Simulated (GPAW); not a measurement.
A run of GPAW 26.7.0 is set up as follows.

Contents of run.py:

```python
from ase.dft.bandgap import bandgap
from ase.io import read, write
from ase.units import GPa
from gpaw import GPAW, PW

atoms = read('CuO.cif')

calc = GPAW(mode=PW(650),
            xc='LDA',
            kpts={'size': (8, 8, 4), 'gamma': True},
            occupations={'name': 'fermi-dirac', 'width': 0.05},
            setups={'Cu': ':d,8.0'},
            nbands=33,
            convergence={'density': 1e-05, 'energy': 1e-05},
            maxiter=80,
            txt='gpaw.txt')
atoms.calc = calc
energy = atoms.get_potential_energy()
forces = atoms.get_forces()
stress = atoms.get_stress()
calc.write('gs.gpw')
write('result.traj', atoms)
print(f'Energy: {energy:.6f} eV')
print('Forces (eV/A):')
print(forces.round(4))
print('Stress (GPa):', (stress / GPa).round(3))
print('Fermi level:', round(calc.get_fermi_level(), 4), 'eV')
print(f'Gap: {bandgap(calc)[0]:.4f} eV, direct: {bandgap(calc, direct=True)[0]:.4f} eV')
```

CuO.cif

```cif
data_CuO
_cell_length_a 2.93865293
_cell_length_b 2.93865293
_cell_length_c 5.19629195
_cell_angle_alpha 97.69011930
_cell_angle_beta 97.69011930
_cell_angle_gamma 72.31471463
_space_group_name_H-M_alt 'P1'
_space_group_name_Hall 'P 1'
_space_group_IT_number 1
loop_
_space_group_symop_operation_xyz
'x,y,z'
loop_
_atom_site_label
_atom_site_type_symbol
_atom_site_symmetry_multiplicity
_atom_site_Wyckoff_symbol
_atom_site_fract_x
_atom_site_fract_y
_atom_site_fract_z
_atom_site_occupancy
Cu1 Cu 1 a 0.5000000000 0.0000000000 0.5000000000 1
Cu2 Cu 1 a 0.0000000000 0.5000000000 0.0000000000 1
O1 O 1 a 0.4184000000 0.5816000000 0.7500000000 1
O2 O 1 a 0.5816000000 0.4184000000 0.2500000000 1
```

Potentials or basis: the program's PAW data sets (release 1.2.1) made for this functional, pw.

The run is started by

```console
$ OMP_NUM_THREADS=1 python run.py
```

Question: Predict the largest force.

Answer: 0.364 eV/Å.

Question: Predict the band gap on the k mesh.

Answer: None (metal or under the smearing width).

Question: Predict the pressure.

Answer: -17.3 GPa.

Forces on the atoms (eV/Å):
```
Cu   0.000  0.000  0.000
Cu   0.000  0.000  0.000
O    0.215 -0.294  0.000
O   -0.215  0.294  0.000
```

Caveat: with this Cu data set, volumes or pressures lay over 1.5 % or 2 GPa off other programs in two to four cells of ten; the cutoff is short for stress and forces, so pressures can be off by a GPa or more; the run has no spin polarisation; U without spin polarisation on a metal has little footing.

Time and hardware: the LDA+U single point behind this (4 atoms in its input) took 1.7 min on one thread of AMD EPYC 7R43 (Zen 3). The host was shared, so the time is rough.
